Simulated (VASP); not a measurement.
Set up this calculation in VASP 6.6.1, as the native input.

- Task: relaxation of cell and atoms
- Functional: LDA
- Potentials or basis: VASP PAW LDA potentials, release 64 (Cr_pv, N)
- Cutoff: 600 eV
- k mesh: 8 × 8 × 8
- Occupations: fermi-dirac, width 0.05 eV
- Spin: collinear spin, ferromagnetic start
- Starting moments: [3.0, 0.0] μB
- Ladder: gaps
- Further INCAR settings: ALGO = Fast; EDIFF = 1e-06; IBRION = 2; EDIFFG = -0.02; NSW = 60; ISIF = 3

The structure of CrN lies in POSCAR:

```
CrN
1.0
    0.0000000000      2.1998582200      2.1998582200
    2.1998582200      0.0000000000      2.1998582200
    2.1998582200      2.1998582200      0.0000000000
Cr N
1 1
Direct
    0.7500000000      0.7500000000      0.7500000000
    0.0000000000      0.0000000000      0.0000000000
```

The cell comes from a database or a generator and needn't be the stable form of this composition.

The input as run:

INCAR

```
  PREC = Accurate
  ENCUT = 600
  EDIFF = 1E-6
  ISMEAR = -1
  SIGMA = 0.05
  LREAL = F
  LASPH = T
  NELM = 150
  ALGO = Fast
  ISIF = 3
  LWAVE = F
  LCHARG = F
  ISPIN = 2
  MAGMOM = 3 0
  LORBIT = 11
  LMAXMIX = 4
  GGA = CA
  IBRION = 2
  NSW = 60
  EDIFFG = -0.02
```

KPOINTS

```
Automatic mesh
0
Gamma
  8 8 8
```

Potentials or basis: VASP PAW LDA potentials, release 64 (Cr_pv, N).

Run with:

```bash
$ cat potpaw_LDA.64/Cr_pv/POTCAR potpaw_LDA.64/N/POTCAR > POTCAR
$ mpirun -np 1 vasp_std > vasp.out
```

It gave:

- Relaxed volume: 9.71 Å³/atom
- Relaxed cell: a = 3.017 Å, b = 3.017 Å, c = 3.017 Å, α = 60.00°, β = 60.00°, γ = 60.00°
- Space group after relaxing (to 0.05 Å): F-43m (No. 216)
- Energy gained by relaxing: 60.0 meV/atom
- Ionic steps: 4
- Pressure after relaxing: 0.0 GPa
- Band gap on the k mesh: none (metal or under the smearing width)
- Net moment: 1.14 μB per cell
- Site moments: Cr +1.18; N -0.06 μB
- Valence electrons inside the program's atomic spheres: Cr 11.28; N 3.75

Caveat: a cell with one magnetic atom can't hold antiferromagnetic order, which such compounds often take.

Wall time 63 s on 1 thread of Intel(R) Xeon(R) Platinum 8488C (Sapphire Rapids), with other jobs on the host, peak memory 0.16 GiB.
